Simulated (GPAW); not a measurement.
# GaN (F-43m) in GPAW: notebook, part 2 of 2

GPAW 26.7.0.

### Step 3. Band structure, r2SCAN, spin-orbit coupling, no magnetisation

The input, run.py:

```python
import numpy as np
from ase.dft.bandgap import bandgap
from ase.io import read, write
from ase.units import GPa
from gpaw import GPAW, PW
from gpaw.spinorbit import soc_eigenstates

atoms = read('GaN.xyz')

calc = GPAW(mode=PW(800),
            xc='MGGA_X_R2SCAN+MGGA_C_R2SCAN',
            kpts={'size': (10, 10, 10), 'gamma': True},
            occupations={'name': 'fermi-dirac', 'width': 0.05},
            nbands=11,
            convergence={'density': 1e-05, 'energy': 1e-05},
            maxiter=150,
            txt='gpaw.txt')
atoms.calc = calc
energy = atoms.get_potential_energy()
forces = atoms.get_forces()
stress = atoms.get_stress()
calc.write('gs.gpw')
write('result.traj', atoms)
print(f'Energy: {energy:.6f} eV')
print('Forces (eV/A):')
print(forces.round(4))
print('Stress (GPa):', (stress / GPa).round(3))
print('Fermi level:', round(calc.get_fermi_level(), 4), 'eV')
print(f'Gap: {bandgap(calc)[0]:.4f} eV, direct: {bandgap(calc, direct=True)[0]:.4f} eV')

path = atoms.cell.bandpath('GXWKGLUWLK,UX', npoints=60, eps=1e-4)
bs_calc = calc.fixed_density(kpts=path, symmetry='off', nbands=19,
                             convergence={'bands': 'CBM+6.0', 'eigenstates': 1e-6}, txt='bands.txt')
bs = bs_calc.band_structure()
bs.write('bs.json')
print(f'Gap on the path: {bandgap(bs_calc)[0]:.4f} eV')

soc = soc_eigenstates(bs_calc, theta=90, phi=45, ignore_xc_potential=True)
np.savetxt('soc_bands.dat', soc.eigenvalues(), fmt='%.4f')
mesh = soc_eigenstates('gs.gpw', theta=90, phi=45, ignore_xc_potential=True)
np.savetxt('soc_mesh.dat', mesh.eigenvalues(), fmt='%.4f')
print('Fermi level with spin-orbit coupling:', round(mesh.fermi_level, 4), 'eV')
```

The input, GaN.xyz:

```xyz
2
Lattice="0.0000000000 2.2535006075 2.2535006075 2.2535006075 0.0000000000 2.2535006075 2.2535006075 2.2535006075 0.0000000000" Properties=species:S:1:pos:R:3 pbc="T T T"
Ga     0.0000000000      0.0000000000      0.0000000000
N      1.1267503038      1.1267503038      1.1267503038
```

Potentials or basis: GPAW PAW data sets (gpaw-data 1.2.1), pw.

Command:

```bash
$ OMP_NUM_THREADS=1 python run.py
```

Hardware: 1 thread of Intel Xeon Platinum 8488C (Sapphire Rapids), shared host.

Results (log left out):

```
Free energy             : -20.6234 eV
Pressure                : 4.5 GPa
Band gap on the k mesh  : 2.29 eV, direct
Band gap along the path : 2.29 eV, direct
```

Levels at the corners of the path, in eV from the valence-band top:
| point | band 5 | band 6 | band 7 | band 8 | band 9 | band 10 | band 11 | band 12 |
| --- | --- | --- | --- | --- | --- | --- | --- | --- |
| Γ | 0.00 | 0.00 | 0.00 | 0.00 | 2.29 | 2.29 | 10.87 | 10.87 |
| X | -2.76 | -2.76 | -2.71 | -2.71 | 3.82 | 3.82 | 7.34 | 7.34 |
| W | -3.86 | -3.85 | -3.65 | -3.60 | 6.80 | 6.81 | 9.27 | 9.28 |
| K | -4.36 | -4.32 | -2.21 | -2.20 | 5.54 | 5.54 | 8.67 | 8.67 |
| Γ | 0.00 | 0.00 | 0.00 | 0.00 | 2.29 | 2.29 | 10.87 | 10.87 |
| L | -1.00 | -1.00 | -0.97 | -0.97 | 5.30 | 5.30 | 9.55 | 9.55 |
| U | -4.36 | -4.32 | -2.21 | -2.20 | 5.54 | 5.54 | 8.67 | 8.67 |
| W | -3.86 | -3.85 | -3.65 | -3.60 | 6.80 | 6.81 | 9.27 | 9.28 |
| L | -1.00 | -1.00 | -0.97 | -0.97 | 5.30 | 5.30 | 9.55 | 9.55 |
| K | -4.36 | -4.32 | -2.21 | -2.20 | 5.54 | 5.54 | 8.67 | 8.67 |
| U | -4.36 | -4.32 | -2.21 | -2.20 | 5.54 | 5.54 | 8.67 | 8.67 |
| X | -2.76 | -2.76 | -2.71 | -2.71 | 3.82 | 3.82 | 7.34 | 7.34 |

Caveat: the data sets keep Ga 3d, Li 1s and Be 1s frozen, and some such compounds lay over 1.5 % in volume off other programs; spin-orbit coupling was added after a scalar SCF, so levels and gaps hold it while energy, forces, pressure and moments don't; this program's spin-orbit splittings come out too wide for heavy elements; the PAW data sets were made with another functional, which shifts forces and pressure a little.

### Step 4. Equation of state, revPBE+D4

The input, run.py:

```python
from ase.calculators.mixing import SumCalculator
from ase.eos import EquationOfState
from ase.io import Trajectory, read
from ase.units import GPa
from dftd4.ase import DFTD4
from gpaw import GPAW, PW

atoms = read('GaN.xyz')

traj = Trajectory('eos.traj', 'w')
volumes, energies = [], []
for x in [0.94, 0.96, 0.98, 1.0, 1.02, 1.04, 1.06]:
    a = atoms.copy()
    a.set_cell(atoms.cell * x**(1 / 3), scale_atoms=True)
    calc = GPAW(mode=PW(800),
                xc='revPBE',
                kpts={'size': (10, 10, 10), 'gamma': True},
                occupations={'name': 'fermi-dirac', 'width': 0.05},
                nbands=11,
                convergence={'density': 1e-05, 'energy': 1e-05},
                maxiter=150,
                txt=f'eos-{x:.2f}.txt')
    a.calc = SumCalculator([calc, DFTD4(method='revpbe')])
    energies.append(a.get_potential_energy())
    volumes.append(a.get_volume())
    p = -a.get_stress()[:3].mean() / GPa
    calc.write(f'eos-{x:.2f}.gpw')
    traj.write(a)
    print(f'{x:.2f} {volumes[-1]:10.4f} A^3 {energies[-1]:14.6f} eV {p:9.3f} GPa', flush=True)

v0, e0, B = EquationOfState(volumes, energies, eos='birchmurnaghan').fit()
print(f'V0 = {v0:.4f} A^3, E0 = {e0:.6f} eV, B0 = {B / GPa:.2f} GPa')
```

GaN.xyz is that of step 3.

Potentials or basis: the program's PAW data sets (release 1.2.1) made for this functional, pw.

Command:

```bash
$ OMP_NUM_THREADS=1 python run.py
```

What it wrote:

```text
__  _  _
 | _ |_)|_||  |
 |__||  | ||/\| - 26.7.0

Input parameters:
  mode=PW(ecut=800.0),
  convergence={'density': 1e-05, 'energy': 1e-05},
  kpts=MonkhorstPack(size=(10, 10, 10), gamma=True),
  maxiter=150,
  nbands=11,
  occupations=Occupations(name='fermi-dirac', width=0.05),
  xc=XC(name='revPBE')

Diagonalizing LCAO Hamiltonian
Converting LCAO to pw mode

           N
       Ga

Atoms  # Å, Bohr magnetons
|   | symbol |        x |        y |        z |    initial magnetic moments |
|---|--------|----------|----------|----------|-----------------------------|
| 0 |     Ga | 0.000000 | 0.000000 | 0.000000 | ( 0.0000,  0.0000,  0.0000) |
| 1 |      N | 1.103749 | 1.103749 | 1.103749 | ( 0.0000,  0.0000,  0.0000) |

Unit cell  # Å
| periodic |        x |        y |        z |  lengths |    angles |
|----------|----------|----------|----------|----------|-----------|
|      yes | 0.000000 | 2.207498 | 2.207498 | 3.121873 | 60.000000 |
|      yes | 2.207498 | 0.000000 | 2.207498 | 3.121873 | 60.000000 |
[... 174 lines left out ...]

Converged in 10 steps
Energy contributions relative to reference atoms: (reference = -54372.123966)

Energy contributions:
  Kinetic:          45.637970
  Coulomb:         -39.616327
  Zero:              0.156285
  External:          0.000000
  Xc:              -17.335482
  Entropy:          -0.000000
  Spinorbit:         0.000000
  ----------------------------
  Free energy:     -11.157554
  Extrapolated:    -11.157554

dipole moment: (-12.331248, -12.331248, -12.331248)  # |e|*Ang

Fermi level: 8.246
Eigenvalues  # (at kpt = [0.000, 0.000, 0.000])
| band index |      eig [eV] | occ [0-2] |
|------------|---------------|-----------|
|          0 |        -9.169 |     2.000 |
|          1 |         7.255 |     2.000 |
|          2 |         7.255 |     2.000 |
|          3 |         7.255 |     2.000 |
|          4 |         9.518 |     0.000 |
|          5 |        18.130 |     0.000 |
|          6 |        18.130 |     0.000 |
|          7 |        18.130 |     0.000 |
|          8 |        25.920 |     0.000 |
|          9 |        26.121 |     0.000 |
|         10 |        26.135 |     0.000 |

Gap: 2.263 eV
Transition (v -> c):
  (s=0, k=0, n=3, [0.00, 0.00, 0.00]) -> (s=0, k=0, n=4, [0.00, 0.00, 0.00])
No difference between direct/indirect transitions

Stress tensor  # eV/Ang^3
|         x |         y |         z |
|-----------|-----------|-----------|
| -0.206416 |  0.000000 |  0.000000 |
|  0.000000 | -0.206416 | -0.000000 |
|  0.000000 | -0.000000 | -0.206416 |

# Writing to eos-0.94.gpw (mode='')
```

stdout:

```text
0.94    21.5145 A^3     -12.708914 eV    19.920 GPa
0.96    21.9722 A^3     -12.759289 eV    14.095 GPa
0.98    22.4300 A^3     -12.793647 eV     8.873 GPa
1.00    22.8877 A^3     -12.813896 eV     4.203 GPa
1.02    23.3455 A^3     -12.821573 eV     0.027 GPa
1.04    23.8033 A^3     -12.817949 eV    -3.713 GPa
1.06    24.2610 A^3     -12.804075 eV    -7.053 GPa
V0 = 23.4176 A^3, E0 = -12.821711 eV, B0 = 198.73 GPa
```

What came out:

```
Equilibrium volume                      : 11.71 Å³/atom
Bulk modulus                            : 199 GPa
Pressure derivative of the bulk modulus : 4.7
```

Energy against volume, from the lowest point:
| volume (Å³/atom) | energy (meV/atom) |
| --- | --- |
| 10.757 | 56.33 |
| 10.986 | 31.14 |
| 11.215 | 13.96 |
| 11.444 | 3.84 |
| 11.673 | 0.00 |
| 11.902 | 1.81 |
| 12.131 | 8.75 |

Caveat: the data sets keep Ga 3d, Li 1s and Be 1s frozen, and some such compounds lay over 1.5 % in volume off other programs.

### Step 5. Equation of state, PBE

Edit run.py of step 4 so:

```diff
@@ -1,2 +1 @@
-from ase.calculators.mixing import SumCalculator
 from ase.eos import EquationOfState
@@ -4,6 +3,5 @@
 from ase.units import GPa
-from dftd4.ase import DFTD4
 from gpaw import GPAW, PW
 
-atoms = read('GaN.xyz')
+atoms = read('POSCAR')
 
@@ -15,3 +13,3 @@
     calc = GPAW(mode=PW(800),
-                xc='revPBE',
+                xc='PBE',
                 kpts={'size': (10, 10, 10), 'gamma': True},
@@ -22,4 +20,4 @@
                 txt=f'eos-{x:.2f}.txt')
-    a.calc = SumCalculator([calc, DFTD4(method='revpbe')])
-    energies.append(a.get_potential_energy())
+    a.calc = calc
+    energies.append(a.get_potential_energy(force_consistent=True))
     volumes.append(a.get_volume())
```

The input, POSCAR:

```
GaN
1.0
    0.0000000000      2.2535006075      2.2535006075
    2.2535006075      0.0000000000      2.2535006075
    2.2535006075      2.2535006075      0.0000000000
Ga N
1 1
Direct
    0.0000000000      0.0000000000      0.0000000000
    0.2500000000      0.2500000000      0.2500000000
```

Potentials or basis: GPAW PAW data sets (gpaw-data 1.2.1), pw.

Command:

```bash
$ OMP_NUM_THREADS=1 python run.py
```

Results (log left out):

```
Equilibrium volume : 12.18 Å³/atom (rough: see the caveat)
Bulk modulus       : 182 GPa (rough)
```

Energy against volume, from the lowest point:
```tsv
volume (Å³/atom)	energy (meV/atom)
10.757	119.63
10.986	80.88
11.215	50.84
11.444	28.46
11.673	12.96
11.902	3.66
12.131	0.00
```

Caveat: the data sets keep Ga 3d, Li 1s and Be 1s frozen, and some such compounds lay over 1.5 % in volume off other programs; the minimum lies near or beyond the end of the volumes run.

### Step 6. Summary

```tsv
task	level	potentials or basis	spin	band path	band points	spin axis theta (degrees)	spin axis phi (degrees)	gap on the mesh (eV)	pressure (GPa)
band structure	BP86	PAW data sets generated in the run's folder for this functional, pw	SOC, no magnetisation	GXWKGLUWLK,UX	60	90	45	1.84	12.2
band structure	r2SCAN	GPAW PAW data sets (gpaw-data 1.2.1), pw	SOC, no magnetisation	GXWKGLUWLK,UX	60	90	45	2.29	4.5
equation of state	revPBE+D4	the program's PAW data sets (release 1.2.1) made for this functional, pw	off	-	-	-	-	-	-
equation of state	PBE	GPAW PAW data sets (gpaw-data 1.2.1), pw	off	-	-	-	-	-	-
```

Alike in all rows: cell as given; k mesh 10 × 10 × 10; cutoff (eV) 800; smearing fermi-dirac 0.05 eV.

Caveats: the data sets keep Ga 3d, Li 1s and Be 1s frozen, and some such compounds lay over 1.5 % in volume off other programs; spin-orbit coupling was added after a scalar SCF, so levels and gaps hold it while energy, forces, pressure and moments don't (some runs); this program's spin-orbit splittings come out too wide for heavy elements (some runs); the PAW data sets were made with another functional, which shifts forces and pressure a little (some runs); the minimum lies near or beyond the end of the volumes run (some runs).

Absolute energies hang on the potentials; compare differences alone.

### Step 7. Against experiment

Step 2. A measured gap of GaN is 3.299 eV (direct; 0 K; a printed reference work, textbook); the calculated 1.84 eV misses it by -1.46 eV. The value is that of BP86, without temperature or zero-point motion. The cell is a database's relaxed one, not the measured one, which moves gaps too.

Step 3. Measured gap of GaN: 3.299 eV (direct; 0 K; a printed reference work, textbook). This calculation gives 2.29 eV (-1.01 eV). The value is that of r2SCAN, without temperature or zero-point motion. The cell is a database's relaxed one, not the measured one, which moves gaps too.
